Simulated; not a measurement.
The system is Al2O3.

```
Al O
1.0
     4.43348   -2.86990    0.00000
     4.43348    2.86990    0.00000
    -2.18855    0.00000    4.65786
Al O
4 6
Direct
  0.74202 0.92725 0.41896
  0.25798 0.07275 0.58104
  0.92725 0.74202 0.91896
  0.07275 0.25798 0.08104
  0.39269 0.18062 0.35495
  0.95736 0.04264 0.25000
  0.81938 0.60731 0.14505
  0.60731 0.81938 0.64505
  0.04264 0.95736 0.75000
  0.18062 0.39269 0.85495
```

The cell comes from a database or a generator and needn't be the stable form of this composition.

```yaml
Program: an electronic-structure code
Task: relaxation of cell and atoms
Functional: PBEsol
Potentials_or_basis: built-in PAW
Cutoff: "420 eV (not typed: the program's choice for these potentials)"
k_mesh: 6 × 6 × 6
Occupations: fermi-dirac, width 0.05 eV
Spin: no spin polarisation
```

At the start: volume 11.85 Å³/atom.

Task: Where does the relaxation end?

Result: It ends after 8 steps and the volume is 11.69 Å³/atom (-1.4 %); space group C2/c (No. 15, to 0.05 Å).

Step by step:
```csv
step,energy change (eV),largest force (eV/Å),volume (Å³)
1,0.0000,0.1239,118.53
2,-0.0162,0.0854,117.68
3,-0.0284,0.0216,116.61
4,-0.0284,0.0124,116.84
5,-0.0281,0.0039,116.94
6,-0.0223,0.0037,116.94
7,-0.0227,0.0014,116.86
8,-0.0224,0.0014,116.86
```

Final structure:
```xyz
10
Lattice="4.3818 -2.8670 0.0320 4.3818 2.8670 0.0320 -2.1295 0.0000 4.6354" Properties=species:S:1:pos:R:3 pbc="T T T"
Al    6.4229    0.5236    2.0003
Al    0.2112   -0.5236    2.6990
Al    5.3582   -0.5236    4.3180
Al    1.2760    0.5236    0.3813
O     1.7595   -0.6261    1.6370
O     3.8494   -2.6248    1.1908
O     5.9393   -0.6261    0.7447
O     4.8746    0.6261    3.0624
O     2.7847    2.6248    3.5085
O     0.6948    0.6261    3.9547
```

Caveat: the plane-wave basis is chosen anew once the cell has moved, so the energies of steps on either side of that aren't comparable; the pressure holds a Pulay correction of +0.7 GPa for the finite cutoff; the PAW data sets come from PBE, with cores solved anew for the run's functional, which leaves a small shift of forces and pressure.

Timing: the PBEsol cell relaxation behind this (10 atoms in its input) took 42 s (wall time) on 4 threads of Arm Neoverse V1, with a peak memory of 0.56 GiB. Command: `dft run input.yaml --threads 4 --pin off --max-ram 11264MiB --backend cpu --events-out ev --progress --plain --runs-dir out`. The host was shared with other jobs. The program was a development build.
